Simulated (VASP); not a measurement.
# GeSe (Fm-3m) in VASP: a series of runs

One crystal, GeSe, is run at these levels: PBE; tasks: single point.

Program: VASP 6.6.1. These are calculated values, not measurements. Logs are shortened: lines on timing, memory, paths and dates and some standing lists are left out, and cuts for length are marked.

## Step 1: The cell of the first run

The structure is cubic, space group Fm-3m (No. 225). Conventional cell: a = 5.520 Å, b = 5.520 Å, c = 5.520 Å, α = 90.00°, β = 90.00°, γ = 90.00°. Around Ge (site symmetry m-3m) lie 6 Se at 2.76 Å. Around Se (site symmetry m-3m) lie 6 Ge at 2.76 Å.

Measurements of this composition are mostly on another form, of space group No. 62.

## Step 2: Single point, PBE (strained and moved within the space group)

Input file INCAR:

```
PREC = Accurate
ENCUT = 520
EDIFF = 1E-7
ISMEAR = 0
SIGMA = 0.1
LREAL = False
LASPH = True
NELM = 100
ALGO = Fast
ISIF = 2
LWAVE = False
LCHARG = True
GGA = PE
LELF = True
LVHAR = True
NBANDS = 17
```

Input file KPOINTS:

```
regular mesh
0
Gamma
  14 14 14
```

Input file POSCAR:

```
GeSe
1.0
    0.0000000000      2.7599235760      2.7599235760
    2.7599235760      0.0000000000      2.7599235760
    2.7599235760      2.7599235760      0.0000000000
Ge Se
1 1
Direct
    0.0000000000      0.0000000000      0.0000000000
    0.5000000000      0.5000000000      0.5000000000
```

Potentials or basis: VASP PAW PBE potentials, release 64 (Ge_d, Se).

Started as:

```console
$ cat potpaw_PBE.64/Ge_d/POTCAR potpaw_PBE.64/Se/POTCAR > POTCAR
$ mpirun -np 1 vasp_std > vasp.out
```

OUTCAR:

```text
PREC = Accurate
   ENCUT = 520
   EDIFF = 1E-7
   ISMEAR = 0
   LREAL = False
   LASPH = True
   NELM = 100
   ISIF = 2
   GGA = PE

 ion  position               nearest neighbor table
   1  0.000  0.000  0.000-   2 2.76   2 2.76   2 2.76   2 2.76   2 2.76   2 2.76
   2  0.500  0.500  0.500-   1 2.76   1 2.76   1 2.76   1 2.76   1 2.76   1 2.76

  LATTYP: Found a face centered cubic cell.
 ALAT       =     5.5198471520

  Lattice vectors:

 A1 = (   0.0000000000,   2.7599235760,   2.7599235760)
 A2 = (   2.7599235760,   0.0000000000,   2.7599235760)
 A3 = (   2.7599235760,   2.7599235760,   0.0000000000)

Analysis of symmetry for initial positions (statically):
=====================================================================
 Subroutine PRICEL returns:
 Original cell was already a primitive cell.

 Routine SETGRP: Setting up the symmetry group for a
 face centered cubic supercell.

 Subroutine GETGRP returns: Found 48 space group operations
 (whereof 48 operations were pure point group operations)
 out of a pool of 48 trial point group operations.

The static configuration has the point symmetry O_h .

Analysis of symmetry for dynamics (positions and initial velocities):
=====================================================================
 Subroutine PRICEL returns:
 Original cell was already a primitive cell.

 Routine SETGRP: Setting up the symmetry group for a
 face centered cubic supercell.

 Subroutine GETGRP returns: Found 48 space group operations
 (whereof 48 operations were pure point group operations)
 out of a pool of 48 trial point group operations.

The dynamic configuration has the point symmetry O_h .

 Subroutine INISYM returns: Found 48 space group operations
 (whereof 48 operations are pure point group operations),
 and found     1 'primitive' translations

----------------------------------------------------------------------------------------

                                     Primitive cell

  volume of cell :      42.0457

  direct lattice vectors                    reciprocal lattice vectors
     0.000000000  2.759923576  2.759923576    -0.181164437  0.181164437  0.181164437
     2.759923576  0.000000000  2.759923576     0.181164437 -0.181164437  0.181164437
     2.759923576  2.759923576  0.000000000     0.181164437  0.181164437 -0.181164437

  length of vectors
     3.903121352  3.903121352  3.903121352     0.313786009  0.313786009  0.313786009

[... 75 lines left out ...]
   LNONCOLLINEAR =      F non collinear calculations
   LSORBIT =      F    spin-orbit coupling
   LASPH  =      T    aspherical Exc in radial PAW
   ENCUT  =  520.0 eV  38.22 Ry    6.18 a.u.   7.26  7.26  7.26*2*pi/ulx,y,z
   NELM   =    100;   NELMIN=  2; NELMDL= -5     # of ELM steps
   EDIFF  = 0.1E-06   stopping-criterion for ELM
   LREAL  =      F    real-space projection
   EDIFFG = 0.1E-05   stopping-criterion for IOM
   NSW    =      0    number of steps for IOM
   IBRION =     -1    ionic relax: 0-MD 1-quasi-New 2-CG
   NFREE  =      0    steps in history (QN), initial steepest desc. (CG)
   ISIF   =      2    stress and relaxation
   ISYM   =      2    0-nonsym 1-usesym 2-fastsym
   POTIM  = 0.5000    time-step for ionic-motion
   TEBEG  =    0.0;   TEEND  =   0.0 temperature during run
   PSTRESS=    0.0 pullay stress
   NELECT =      20.0000    total number of electrons
   NUPDOWN=      -1.0000    fix difference up-down
   EMIN   =  10.00;   EMAX   =-10.00  energy-range for DOS
   EFERMI =   0.00;   METHOD = LEGACY
   ISMEAR =     0;   SIGMA  =   0.10  broadening in eV -4-tet -1-fermi 0-gaus
   EFERMI_NEDOS =   21; number of points for ismear=-14 and -15
   IALGO  =     68    algorithm
   IMIX   =      4    mixing-type and parameters
     AMIX     =   0.40;   BMIX     =  1.00
     AMIX_MAG =   1.60;   BMIX_MAG =  1.00
  volume/ion in A,a.u.               =      21.02       141.87
  Fermi-wavevector in a.u.,A,eV,Ry     =   1.277942  2.414960 22.220157  1.633135
  Thomas-Fermi vector in A             =   2.410513
   LORBIT       =      0    0 simple, 1 ext, 2 COOP (PROOUT), +10 PAW based schemes
   GGA     = PE    functional components
   LHFCALC =     F    Hartree Fock is set to
   AEXX    =    0.0000 exact exchange contribution
   IVDW    =     0    specifies the selected vdW correction
   LEPSILON=     F    determine dielectric tensor
   LRPA    =     F    only Hartree local field effects (RPA)
 non-spin polarized calculation
 RMM-DIIS sequential band-by-band and
 Gauss-broadening in eV      SIGMA  =   0.10
  energy-cutoff  :      520.00
  volume of cell :       42.05
 maximum number of plane-waves:      1158
 NGX is ok and might be reduce to    30
   NGX = 15   NGY = 15   NGZ = 15

 number of electron      19.9999987 magnetization

 Free energy of the ion-electron system (eV)
  ---------------------------------------------------
  ext. energy  EPLUGINS =         0.00000000
  ---------------------------------------------------
  free energy    TOTEN  =        -8.39474962 eV

  energy without entropy =       -8.39472289  energy(sigma->0) =       -8.39473626

 E-fermi :   5.9998     XC(G=0): -10.3918

 val. band max:        5.8592638862   @ k =   0.5000   0.0000   0.0000
 cond. band min:       6.1801909074   @ k =   0.5000   0.0000   0.0000
 fundamental gap:      0.3209270212
 Fermi energy:         5.9997502322

 k-point     1 :       0.0000    0.0000    0.0000
  band No.  band energies     occupation
      1     -19.3050      2.00000
      2     -19.3050      2.00000
      3     -19.3007      2.00000
      4     -19.3007      2.00000
      5     -19.3007      2.00000
      6      -9.5164      2.00000
[... 457 lines left out ...]
      4     -19.2974      2.00000
      5     -19.2968      2.00000
      6      -8.7623      2.00000
[... 9 lines left out ...]
     16      14.7454      0.00000
     17      16.4987      0.00000

 [... further k-points ...]
[... 5 lines left out ...]
  --------------------------------------------------------------------------------------
  -------------------------------------------------------------------------------------
  Total        1.3824377      1.3824377      1.3824377      0.0000000      0.0000000      0.0000000
  in kB       52.6786935     52.6786935     52.6786935      0.0000000      0.0000000      0.0000000
  external PRESSURE =      52.6786935 kB  Pullay stress =       0.0000000 kB

 VOLUME and BASIS-vectors are now :
 -----------------------------------------------------------------------------
  energy-cutoff  :      520.00
  volume of cell :       42.05
      direct lattice vectors                 reciprocal lattice vectors
     0.000000000  2.759923576  2.759923576    -0.181164437  0.181164437  0.181164437
     2.759923576  0.000000000  2.759923576     0.181164437 -0.181164437  0.181164437
     2.759923576  2.759923576  0.000000000     0.181164437  0.181164437 -0.181164437

 POSITION                                       TOTAL-FORCE (eV/Angst)
 -----------------------------------------------------------------------------------
      0.00000      0.00000      0.00000        -0.000000      0.000000     -0.000000
      2.75992      2.75992      2.75992         0.000000     -0.000000      0.000000
 -----------------------------------------------------------------------------------
    total drift:                               -0.000000      0.000000      0.000000

  FREE ENERGIE OF THE ION-ELECTRON SYSTEM (eV)
  ---------------------------------------------------
  free  energy   TOTEN  =        -8.3947496216 eV

  energy  without entropy=       -8.3947228940  energy(sigma->0) =       -8.39473626
```

It took 51 s on 1 thread of AMD EPYC 9R45 (Zen 5), shared host; peak memory 0.18 GiB.

What came out:

- Free energy: -8.3947 eV
- Pressure: 5.3 GPa
- Band gap on the k mesh: 0.32 eV, direct

A k mesh can miss the band edges.

## Step 3: Single point, PBE (one atom moved)

Input file INCAR:

```
SYSTEM = GeSe
PREC = Accurate
ENCUT = 520
EDIFF = 1E-6
ISMEAR = 0
SIGMA = 0.1
LREAL = .False.
LASPH = .True.
NELM = 100
ALGO = Fast
ISIF = 2
LWAVE = .False.
LCHARG = .True.
GGA = PE
LELF = .True.
LVHAR = .True.
NBANDS = 17
```

Input file KPOINTS:

```
Automatic mesh
0
Gamma
  12 12 12
  0 0 0
```

Input file POSCAR:

```
GeSe
1.0
    0.0000000000      2.8084536552      2.8084536552
    2.8084536552      0.0000000000      2.8084536552
    2.8084536552      2.8084536552      0.0000000000
Ge Se
1 1
Direct
   -0.0080115262      0.0080115262      0.0080115262
    0.5000000000      0.5000000000      0.5000000000
```

Potentials or basis: VASP PAW PBE potentials, release 64 (Ge_d, Se).

Started as:

```console
$ cat potpaw_PBE.64/Ge_d/POTCAR potpaw_PBE.64/Se/POTCAR > POTCAR
$ mpirun -np 1 vasp_std > vasp.out
```

OUTCAR:

```text
SYSTEM = GeSe
   PREC = Accurate
   ENCUT = 520
   EDIFF = 1E-6
   ISMEAR = 0
   LREAL = .False.
   LASPH = .True.
   NELM = 100
   ISIF = 2
   GGA = PE

 ion  position               nearest neighbor table
   1  0.992  0.008  0.008-   2 2.76   2 2.81   2 2.81   2 2.81   2 2.81   2 2.85
   2  0.500  0.500  0.500-   1 2.76   1 2.81   1 2.81   1 2.81   1 2.81   1 2.85

  LATTYP: Found a face centered cubic cell.
 ALAT       =     5.6169073104

  Lattice vectors:

 A1 = (   0.0000000000,   2.8084536552,   2.8084536552)
 A2 = (   2.8084536552,   0.0000000000,   2.8084536552)
 A3 = (   2.8084536552,   2.8084536552,   0.0000000000)
[... 651 lines left out ...]
      5     -19.8873      2.00000
      6      -8.9087      2.00000
[... 9 lines left out ...]
     16      14.2984      0.00000
     17      16.4062      0.00000

 [... further k-points ...]
[... 5 lines left out ...]
  --------------------------------------------------------------------------------------
  -------------------------------------------------------------------------------------
  Total        0.4085745      0.3952039      0.3952039      0.0000000      0.0000000     -0.0000000
  in kB       14.7757667     14.2922310     14.2922310      0.0000000      0.0000000     -0.0000000
  external PRESSURE =      14.4534096 kB  Pullay stress =       0.0000000 kB

 VOLUME and BASIS-vectors are now :
 -----------------------------------------------------------------------------
  energy-cutoff  :      520.00
  volume of cell :       44.30
      direct lattice vectors                 reciprocal lattice vectors
     0.000000000  2.808453655  2.808453655    -0.178033915  0.178033915  0.178033915
     2.808453655  0.000000000  2.808453655     0.178033915 -0.178033915  0.178033915
     2.808453655  2.808453655  0.000000000     0.178033915  0.178033915 -0.178033915

 POSITION                                       TOTAL-FORCE (eV/Angst)
 -----------------------------------------------------------------------------------
      0.04500      2.80845      2.80845         0.043012      0.000000      0.000000
      2.80845      2.80845      2.80845        -0.043012      0.000000      0.000000
 -----------------------------------------------------------------------------------
    total drift:                               -0.000589      0.000000     -0.000000

  FREE ENERGIE OF THE ION-ELECTRON SYSTEM (eV)
  ---------------------------------------------------
  free  energy   TOTEN  =        -8.4431016044 eV

  energy  without entropy=       -8.4430051355  energy(sigma->0) =       -8.44305337
```

OSZICAR:

```text
N       E                     dE             d eps       ncg     rms          rms(c)
DAV:   1     0.118323402775E+03    0.11832E+03   -0.10063E+04  5999   0.245E+03
DAV:   2     0.608398380079E+01   -0.11224E+03   -0.10826E+03  6054   0.462E+02
DAV:   3    -0.816791979653E+01   -0.14252E+02   -0.14134E+02  6556   0.102E+02
DAV:   4    -0.852652922378E+01   -0.35861E+00   -0.35836E+00  6797   0.161E+01
DAV:   5    -0.853113736539E+01   -0.46081E-02   -0.46078E-02  6923   0.220E+00    0.308E+00
RMM:   6    -0.844048180485E+01    0.90656E-01   -0.10250E-01  7383   0.193E+00    0.188E+00
RMM:   7    -0.844165375363E+01   -0.11719E-02   -0.23916E-02  7492   0.829E-01    0.865E-01
RMM:   8    -0.844321594653E+01   -0.15622E-02   -0.32214E-03  7422   0.663E-01    0.108E-01
RMM:   9    -0.844309118555E+01    0.12476E-03   -0.82431E-04  7769   0.273E-01    0.397E-02
RMM:  10    -0.844309938342E+01   -0.81979E-05   -0.14429E-04  7988   0.120E-01    0.857E-03
RMM:  11    -0.844310157986E+01   -0.21964E-05   -0.23487E-05  7413   0.429E-02    0.444E-03
RMM:  12    -0.844310160442E+01   -0.24555E-07   -0.42642E-06  6590   0.262E-02
   1 F= -.84431016E+01 E0= -.84430534E+01  d E =-.964689E-04
```

stdout:

```text
POSCAR found type information on POSCAR GeSe
 POSCAR found :  2 types and       2 ions
 scaLAPACK will be used
 LDA part: xc-table for (Slater+PW92), standard interpolation
 POSCAR, INCAR and KPOINTS ok, starting setup
 FFT: planning ... GRIDC
 FFT: planning ... GRID_SOFT
 FFT: planning ... GRID
 WAVECAR not read
 entering main loop
WARNING in EDDRMM: call to ZHEGV failed, returncode =   6  3     13
WARNING in EDDRMM: call to ZHEGV failed, returncode =   6  3     11
```

Run time: 73 s. Hardware: 1 thread of AMD EPYC 9R45 (Zen 5), shared host; peak memory 0.22 GiB.

What came out:

* Free energy: -8.4431 eV
* Pressure: 1.4 GPa
* Largest force: 0.043 eV/Å
* Band gap on the k mesh: 0.20 eV, direct

Forces in eV/Å, atoms in the order of the input:
```
Ge   0.043  0.000  0.000
Se  -0.043  0.000  0.000
```

Levels at points of the mesh, in eV from the valence-band top:
| k point | band 6 | band 7 | band 8 | band 9 | band 10 | band 11 | band 12 | band 13 | band 14 | band 15 |
| --- | --- | --- | --- | --- | --- | --- | --- | --- | --- | --- |
| (0.00, 0.00, 0.00) | -14.92 | -5.48 | -2.33 | -2.32 | -2.32 | 4.06 | 4.06 | 4.09 | 5.99 | 6.01 |
| (0.50, 0.00, 0.00) | -13.44 | -9.52 | -2.09 | -2.08 | 0.00 | 0.20 | 0.63 | 0.65 | 9.40 | 10.85 |
| (0.50, 0.50, 0.00) | -13.13 | -7.34 | -6.40 | -4.18 | -4.18 | 2.80 | 5.64 | 5.65 | 6.95 | 10.87 |
| (0.00, 0.50, 0.50) | -13.13 | -7.38 | -6.36 | -4.18 | -4.18 | 2.82 | 5.63 | 5.63 | 6.96 | 10.87 |

A k mesh can miss the band edges.
